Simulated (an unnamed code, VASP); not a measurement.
One calculation of BaTe, two programs

```
Ba Te
1.0
     6.82000    0.00000    0.00000
     0.00000    6.82000    0.00000
     0.00000    0.00000    6.82000
Ba Te
4 4
Direct
  0.00000 0.00000 0.00000
  0.00000 0.50000 0.50000
  0.50000 0.00000 0.50000
  0.50000 0.50000 0.00000
  0.50000 0.00000 0.00000
  0.00000 0.50000 0.00000
  0.00000 0.00000 0.50000
  0.50000 0.50000 0.50000
```

Alike in both runs: task relaxation of cell and atoms; functional RPBE; k mesh 4 × 4 × 4; occupations tetrahedron; no spin polarisation.

```csv
,VASP,unnamed code
version,VASP 6.6.1,unnamed code
potentials or method,"VASP PAW PBE potentials, release 54 (Ba_sv, Te)",unnamed-code PAW
plane-wave cutoff (eV),600,420
valence electrons in the cell,64,104
```

The unnamed code gave:

```
gap on the k mesh at the Fermi level, each at its own relaxed structure (eV) : 1.85
relaxed volume (Å³/atom)                                                     : 45.98
relaxed cell length with the largest relative difference (Å)                 : 7.165
energy change over the relaxation (meV/atom)                                 : -91
```

Q: Which values does VASP return?

A: gap on the k mesh at the Fermi level, each at its own relaxed structure (eV): 1.80; relaxed volume (Å³/atom): 46.44; relaxed cell length with the largest relative difference (Å): 7.189; energy change over the relaxation (meV/atom): -105.

The two sets of potentials don't hold the same shells in valence.

Caveats: the volume moved by over 15 %; spin-orbit coupling is left out, which moves the levels of the heavy elements; the PAW data sets were made with another functional, which shifts forces and pressure a little (VASP); the volume moved by +17 % from the deposited cell, more than functionals usually miss (VASP); the plane-wave basis is chosen anew once the cell has moved, so the energies of steps on either side of that aren't comparable (unnamed code); the PAW data sets come from PBE, with cores solved anew for the run's functional, which leaves a small shift of forces and pressure (unnamed code); with tetrahedron occupations forces and stress needn't match the slope of the energy (unnamed code). Expect the measured gap to be larger: semilocal functionals such as RPBE lack the derivative discontinuity. RPBE and its kin give volumes clearly too large for solids.

Time and hardware:

|  | VASP | unnamed code |
| --- | --- | --- |
| wall time | not given | 17 s |
| run on | 1 core | 4 threads |
| processor | Intel Xeon Platinum 8488C (Sapphire Rapids) | Arm Neoverse V2 |
| launch command | `mpirun -np 1 vasp_std > vasp.out` | `dft run input.yaml --threads 4 --pin off --max-ram 11264MiB --backend cpu --events-out ev --progress --plain --runs-dir out` |

Each run was timed once on a shared host, so it is rough. The unnamed code's time covers its whole relaxation, of 4 steps. The unnamed code was a development build. These times show the scale of the cost.
